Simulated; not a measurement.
# InP: from supercell energies to defect levels (Zn on the In site)

Theory: DFT PBE, scalar-relativistic, plane waves, PAW. Settings: 420 eV cutoff, 2×2×2 k-mesh, shifted by half a step, Gaussian smearing of 0.02 eV, collinear spin in charge 0 alone.

Host crystal, relaxed:

```cif
data_structure
_symmetry_space_group_name_H-M 'P 1'
_symmetry_Int_Tables_number 1
_cell_length_a 4.2142
_cell_length_b 4.2142
_cell_length_c 4.2142
_cell_angle_alpha 60.000
_cell_angle_beta 60.000
_cell_angle_gamma 60.000
_cell_volume 52.92
loop_
_atom_site_label
_atom_site_type_symbol
_atom_site_fract_x
_atom_site_fract_y
_atom_site_fract_z
_atom_site_occupancy
In1 In 0.00000 0.00000 0.00000 1
P1 P 0.75000 0.75000 0.75000 1
```

The Zn on the In site was set at (0.000, 0.000, 0.000) of the host cell, in a supercell of 32 sites (847 Å³), relaxed at fixed cell in each charge q, from a start with the atoms near it displaced at random. The host's Kohn–Sham gap is 0.44 eV and its static dielectric constant 15.1 (mean). For each charge: the supercell's free energy over the neutral one with q electrons exchanged at the valence band top, F(q) − F(0) + qE_v; the image-charge term; and the term that aligns the potential far from the defect with the host's.

```tsv
q	F(q) − F(0) + qE_v (eV)	image charge (eV)	alignment (eV)
0	0.000	0.000	0.000
-1	-0.546	0.146	0.187
```

Task: Add the terms and find the levels between neighbouring charges, ε(q/q′) = [A(q′) − A(q)]/(q − q′), with and without the two corrections.

Result: A(q): 0.000 eV for 0, -0.213 eV for -1.
```tsv
level	corrected (eV over E_v)	uncorrected (eV)
(0/-1)	-0.21	-0.55
```

As a check, a point charge in a simple cubic cell of this volume has q²αe²/(2εL) = 0.143 q² eV (e² = 14.40 eV Å, α = 2.837, L = 9.46 Å); the shape of the real cell can change it somewhat. The term grows as q², so it pushes donor levels down and acceptor levels up. The program doubts the alignment for q = -1, so levels beside it are uncertain by about that term.

Task: Which of these charges is lowest with the Fermi level at the valence band top, at mid-gap and at the conduction band bottom?

Result: The line A(q) + qE_F that lies lowest gives the charge: -1 at E_F = 0.00 eV, -1 at E_F = 0.22 eV, -1 at E_F = 0.44 eV. (0/-1) falls outside this Kohn–Sham gap, so the change of charge isn't reached within it; the real gap is usually wider and may hold a localised level, while a level that comes from a carrier in the host's bands only marks the band edge and moves with it. In charge 0 the cell has partly filled levels, from a carrier spread over the host's bands, a defect level that the small cell broadens into a band, or a degenerate defect level, so the levels beside it are doubtful. In charge 0 the extra carrier may sit in the host's bands, sampled away from their edge; a term of -0.21 eV would put the level beside it at that edge (it also undoes corrections that don't apply to a spread carrier) and isn't included above. Charges beyond those computed could lie lower near the band edges.

Task: The neutral defect forms at 0.98 eV with atoms taken from and returned to the elements. What are the formation energies at those three Fermi levels, and what share of sites would hold the defect at 1200 K with E_F at mid-gap, if the host still stood at that temperature?

Result: E_f = E_f(0) + A(q) + qE_F = 0.76, 0.54, 0.32 eV. In the dilute limit the share is exp(−E_f/k_BT) = exp(−0.544/0.1034) = 5.2×10⁻³, leaving out degeneracy and vibrational entropy. Both elements stand at their elemental potentials, a limit that the host or competing compounds often put out of reach. The small cell and the narrow Kohn–Sham gap leave errors of tenths of an eV or more, which change the share by orders of magnitude.

Cost: 3 runs of about 30 core-minutes in all, on Intel Xeon Processor @ 2.10GHz (Emerald Rapids) (shared hosts).